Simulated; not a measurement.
**PbI2: input and output**

input.yaml

```yaml
crystal:
  lattice:
    - [4.562617, 0.0, 0.0]
    - [-2.281309, 3.951345, 0.0]
    - [-2.281309, 1.317112, 6.987603]
  atoms:
    - { symbol: Pb, position: [0.0, 0.0, 0.0] }
    - { symbol: I, position: [0.245, 0.755, 0.735] }
    - { symbol: I, position: [0.755, 0.245, 0.265] }
  symmetry: { tolerance: 0.0003 }
kpoints:
  mp_grid: { grid: [7, 7, 7], shift: [0, 0, 0] }
  band_path:
    path:
      - [0.0, 0.0, 0.0]
      - [0.0, 0.0, 0.5]
      - [0.61929383, -0.30964692, 0.19035308]
      - [0.69035308, -0.38070617, -0.19035308]
      - [0.5, 0.0, 0.0]
      - [0.0, 0.0, 0.0]
      - [0.69035308, -0.34517654, -0.34517654]
      - [0.65482346, -0.34517654, 0.0]
      - [0.5, -0.5, 0.0]
      - [0.0, 0.0, 0.0]
    npoints: 6
magnetization:
  noncollinear: true
  spin_orbit: true
scf:
  occupations: { method: gaussian, width: 0.1141 }
  lower_state_search: "off"
  max_iter: 200
hamiltonian:
  pseudopotentials: { kind: paw_fr }
  xc: pbesol
basis:
  ecutwfc: 420
  fft_grid_basis: typed
output:
  forces: true
  stress: true
  eigenvalues: true
  bader: true
  populations: true
  elf: true
  write_potential: true
  volumetric_format: npy
  dos:
    e_range: [-12, 8]
    de: 0.05
    projected: { site_lists: { I: [I], Pb: [Pb] } }
    method: { smearing: { sigma: 0.1, scheme: gaussian } }
checkpoint:
  read: saved_state
```

The saved state is an earlier solution for the same cell, perhaps on another mesh. The state carries no moments; the state need not be the lowest.

Excerpt of what it printed:

```
Warning: crystal.lattice misses the space group found at crystal.symmetry.tolerance 3.0e-4 in a digit that the deck types, which is why this is a warning: making the lattice exact moves one of its numbers by a whole unit of that number's last typed decimal, or more. The operation that it misses by the most changes a squared length by the fraction 1.56e-6.
Pseudopotentials: kind: paw_fr
Pseudopotential: Pb, paw_fr, valence charge 14, recommended cutoff 420 eV (normal), Pb.paw#standard-fr
Pseudopotential: I, paw_fr, valence charge 17, recommended cutoff 420 eV (normal), I.paw#standard-fr
Functional definition: PBEsol
  exchange = pbesol_x
  correlation = pbesol_c
Crystal: 3 atoms, lattice volume = 125.976 Å³
Basis set: ecut = 420 eV, 2477 PW (Γ), exchange–correlation on 64×64×100 points (8 copies of the dense FFT grid, shifted against one another)
Bands: 58, of which v1, the nominal top of the filled ones, is band 48 counted from 1 (47 counted from 0)
Symmetry: 12 space group operations + 12 with time reversal
Magnetic group: BNS 166.98 (UNI 1328), of the structure as read, at distance tolerance 1.5e-3 Å
k-points: 44 of 343
Initial density: read from a saved state, or passed on in memory by an earlier SCF of this step, an earlier step, the calling program or the single point that the run made first
Functional: x = pbesol(κ = 0.804, μ = 0.1235), c = pbesol(β = 0.046)
SCF iter   1: F=—  Δρ=6.38e-4  dr2=2.71e-4  dr2_m=0.00e0 (ungated)  |M|=0.00e0 ∫|m|=0.00e0 μB
SCF iter   2: F=—  Δρ=4.37e-4  dr2=1.20e-4  dr2_m=0.00e0 (ungated)  |M|=0.00e0 ∫|m|=0.00e0 μB
SCF iter   3: F=—  Δρ=5.67e-5  dr2=3.74e-6  dr2_m=0.00e0 (ungated)  |M|=0.00e0 ∫|m|=0.00e0 μB
SCF iter   4: F=—  Δρ=1.68e-5  dr2=5.87e-7  dr2_m=0.00e0 (ungated)  |M|=0.00e0 ∫|m|=0.00e0 μB
SCF iter   5: F=—  Δρ=6.26e-6  dr2=1.28e-7  dr2_m=0.00e0 (ungated)  |M|=0.00e0 ∫|m|=0.00e0 μB
SCF iter   6: F=-26664.8984 eV  Δρ=2.40e-6  dr2=1.64e-8  dr2_m=0.00e0 (ungated)  |M|=0.00e0 ∫|m|=0.00e0 μB
Magnetization: |M| = 0.0000 μB,  M = (+0.0000, +0.0000, +0.0000) μB
Absolute magnetization: 0.0000 μB (∫|m|)
  site 0: m = (+0.0000, +0.0000, +0.0000) μB, |m| = 0.0000 μB  (R = 1.33 Å)
  site 1: m = (+0.0000, +0.0000, +0.0000) μB, |m| = 0.0000 μB  (R = 1.33 Å)
  site 2: m = (+0.0000, +0.0000, +0.0000) μB, |m| = 0.0000 μB  (R = 1.33 Å)
Free energy (F): -26664.8984 eV
Harris-Foulkes:  -26664.8984 eV  (|F-HF|=8.93e-9)
Internal energy: -26664.8984 eV  (E = F + TS)
E sigma→0 (E₀):  -26664.8984 eV
Fermi energy:    5.8314 eV
--- Per-component energies (eV) ---
  E_band       = -876.9236
  E_kinetic    = 665.9465
  E_local      = -5520.2786  (includes V_loc(G=0)·N_el)
  E_nonlocal   = 176.0782
  E_hartree    = 2677.9427
  E_xc         = -473.4191
  E_vxc        = -389.3169  (∫ρ·V_xc dr)
  E_paw        = -19771.0471  (= ΣΔE_a)
  E_vpaw       = -1165.2440  (= ΣTr[D̂ρ^β])
  E_aug_tail   = 0.0000  (compensation charges beyond the density's cutoff)
  E_ewald      = -4421.0274
  E_core_change = 0.9064  (= ΣΔE_core)
  E_smearing   =  0.0000  (= −TS)
--- Forces (eV/Å), atoms counted from 1 ---
  atom   1  Pb     0.0000     0.0000     0.0000
  atom   2  I      0.0000     0.0000     0.0056
  atom   3  I      0.0000     0.0000    -0.0056
--- Stress (GPa, compression-positive) ---
       -0.1732       0.0000       0.0000
        0.0000      -0.1732       0.0000
        0.0000       0.0000       0.1530
  P = ⅓ Tr σ = -0.0645 GPa (-0.645 kbar)
--- Bader charges: 3 sites ---
  site symbol  charge [e]  shift [e]  m_x [muB]  m_y [muB]  m_z [muB]
     0     Pb      0.8316     0.0000     0.0000     0.0000     0.0000
     1      I     -0.4158     0.0000     0.0000     0.0000     0.0000
     2      I     -0.4158     0.0000     0.0000     0.0000     0.0000
```

Origin: a database entry at a rescaled volume.

Time and hardware: the run behind this (3 atoms in its input) took 84 s of wall time on 2 threads (processor not recorded). The program was a development build.
